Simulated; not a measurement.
# Zr under changes of volume

One of the cells (23.719 Å³/atom); the others are scaled copies at fixed shape and fractional positions:

```xyz
1
Lattice="-1.8100 1.8100 1.8100 1.8100 -1.8100 1.8100 1.8100 1.8100 -1.8100" Properties=species:S:1:pos:R:3 pbc="T T T"
Zr    0.0000    0.0000    0.0000
```

This isn't the form of Zr at room conditions, which is hcp.

* Program: an electronic-structure code
* Functional: PBEsol
* Potentials or basis: built-in PAW
* Cutoff: 420 eV (not typed: the program's choice for these potentials)
* k mesh: 10 × 10 × 10
* Occupations: fermi-dirac, width 0.05 eV
* Spin: no spin polarisation

```csv
volume (Å³/atom),energy over the lowest point (meV/atom),pressure (GPa)
22.296,0.00,-2.4
22.770,10.14,-4.1
23.245,25.06,-5.6
23.719,44.14,-7.0
24.193,67.02,-8.3
24.668,93.45,-9.5
25.142,?,?
```

Task: What does the run at 25.142 Å³/atom give?

Result: Energy over the lowest point 123.27 meV/atom; pressure -10.6 GPa.

Worked out: A Birch-Murnaghan fit of order 3 (a polynomial in V^(-2/3)) to the other rows has its minimum at 21.65 Å³/atom, just outside them, with B0 = V·E''(V) = 92 GPa and B' = 3.7. It gives 122.91 meV/atom at 25.142 Å³/atom, against the run's 123.27, and -dE/dV = -10.4 GPa, against -10.6.

Energies are extrapolated to zero smearing.

Caveats: the PAW data sets come from PBE, with cores solved anew for the run's functional, which leaves a small shift of forces and pressure.

Timing: 7 timed runs behind this (PBEsol single point) took 0.66 to 1.1 s of wall time each (median 0.8 s), on one thread of Intel Xeon at 2.3 GHz. Launch command: `dft run input.yaml --threads 1 --pin off --max-ram 3584MiB --backend cpu --events-out ev --progress --plain --runs-dir out`. The hosts were shared, and the program was a development build.
